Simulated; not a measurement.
SnSb, DFT, LDA, all-electron PAW with datasets made for the crystal, scalar-relativistic, run on 1 thread of Arm Neoverse V2 on a shared host.

The geometry is COD entry 9013158, unchecked; take it as a test cell. It is an old determination, and later ones may differ. The listed cell was then made from it by scaling, straining or moving an atom.

Command: `dft run input.yaml --threads 1 --pin off --max-ram 3072MiB --backend cpu --events-out ev --progress --plain --runs-dir out`

```yaml
crystal:
  lattice:
    - [2.1318797897, 1.2308413705, 3.5737475825]
    - [-2.1318797897, 1.2308413705, 3.5737475825]
    - [0.0, -2.4616827409, 3.5737475825]
  atoms:
    - { symbol: Sn, position: [0.0, 0.0, 0.0] }
    - { symbol: Sb, position: [0.5, 0.5, 0.5] }
kpoints:
  mp_grid: { grid: [12, 12, 12] }
scf:
  occupations: { method: fermi_dirac, width: 0.05 }
hamiltonian:
  xc: lda
  pseudopotentials: { kind: all_electron, datasets: crystal }
output:
  forces: true
  stress: true
  eigenvalues: true
  efg: { contact_densities: true }
```

Q: How large is the problem that the program sets up?

A: 189 irreducible k-points, 489 plane waves at Γ, 19 bands.

Q: About how long does it take, and how much memory does it use?

A: 24 s of wall time for 9 SCF iterations, with a peak of 0.69 GiB. Times on shared machines scatter by tens of per cent.

Q: And the same cell and mesh by PAW (frozen-core files), asked for forces, stress, eigenvalues, efg, write_density, write_potential, elf, on the same hardware?

A: 16 s, peak memory 0.48 GiB.
